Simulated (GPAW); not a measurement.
An input for GPAW 26.7.0 (DyAs):

File run.py:

```python
import numpy as np
from ase import Atoms
from ase.dft.bandgap import bandgap
from ase.io import write
from ase.units import GPa
from gpaw import GPAW, PW
from gpaw.hyperfine import hyperfine_parameters

atoms = Atoms(['Dy', 'As'],
              cell=[[0.0, 2.89, 2.89],
                    [2.89, 0.0, 2.89],
                    [2.89, 2.89, 0.0]],
              scaled_positions=[[0.0, 0.0, 0.0],
                                [0.5, 0.5, 0.5]],
              pbc=True)
atoms.set_initial_magnetic_moments([5.0, 0.0])

calc = GPAW(mode=PW(800),
            xc='LDA',
            kpts={'size': (4, 4, 4), 'gamma': True},
            occupations={'name': 'fermi-dirac', 'width': 1.0},
            nbands=26,
            convergence={'density': 1e-05, 'energy': 1e-05},
            maxiter=75,
            txt='gpaw.txt')
atoms.calc = calc
energy = atoms.get_potential_energy()
forces = atoms.get_forces()
stress = atoms.get_stress()
calc.write('gs.gpw')
write('result.traj', atoms)
print(f'Energy: {energy:.6f} eV')
print('Forces (eV/A):')
print(forces.round(4))
print('Stress (GPa):', (stress / GPa).round(3))
print('Moments:', calc.get_magnetic_moments().round(3))
print('Fermi level:', round(calc.get_fermi_level(), 4), 'eV')
print(f'Gap: {bandgap(calc)[0]:.4f} eV, direct: {bandgap(calc, direct=True)[0]:.4f} eV')

mu_N = 3.15245125e-8  # eV/T
for core in (True, False):
    A = hyperfine_parameters(calc, exclude_core=not core)
    for a, A_vv in zip(atoms, A):
        iso = np.trace(A_vv) / 3
        dip = np.linalg.eigvalsh(A_vv - iso * np.eye(3))
        print('with core' if core else 'valence', a.symbol, f'contact field {iso / (2 * mu_N):.3f} T, dipolar',
              *(dip / (2 * mu_N)).round(3), 'T')
```

Potentials or basis: the program's PAW data sets (release 1.2.1) made for this functional, pw.

Launch:

```bash
$ OMP_NUM_THREADS=1 python run.py
```

How does this run end?

The run stopped without a result. It printed:

gpaw.txt:

```text
__  _  _
 | _ |_)|_||  |
 |__||  | ||/\| - 26.7.0

Input parameters:
  mode=PW(ecut=800.0),
  convergence={'density': 1e-05, 'energy': 1e-05},
  kpts=MonkhorstPack(size=(4, 4, 4), gamma=True),
  maxiter=75,
  nbands=26,
[... 279 lines left out ...]
|       x |        y |        z |
|---------|----------|----------|
| 0.00000 |  0.00000 |  0.00000 |  # Dy   0
| 0.00000 | -0.00000 | -0.00000 |  # As   1

Stress tensor  # eV/Ang^3
|         x |         y |         z |
|-----------|-----------|-----------|
| -0.013140 |  0.000000 |  0.000000 |
|  0.000000 | -0.013140 |  0.000000 |
|  0.000000 |  0.000000 | -0.013140 |

# Writing to gs.gpw (mode='')
```

On the terminal:

```text
Energy: -14.813194 eV
Forces (eV/A):
[[ 0.  0.  0.]
 [ 0. -0. -0.]]
Stress (GPa): [-2.105 -2.105 -2.105  0.     0.     0.   ]
Moments: [ 2.624 -0.007]
Fermi level: 7.9204 eV
Gap: 0.0000 eV, direct: 0.0000 eV
Traceback (most recent call last):
  File "run.py", line 42, in <module>
  File "hyperfine.py", line 78, in hyperfine_parameters
  File "hyperfine.py", line 156, in paw_correction
  File "hyperfine.py", line 206, in expand
  File "_core/einsumfunc.py", line 1608, in einsum
ValueError: operands could not be broadcast together with remapped shapes [original->remapped]: (7,1)->(7,1) (0,1,1)->(1,0,1)
```

Cost: the GPAW run behind this (2 atoms in its input) lasted 34 s of wall time on one thread of Arm Neoverse V2. The host was shared with other jobs.
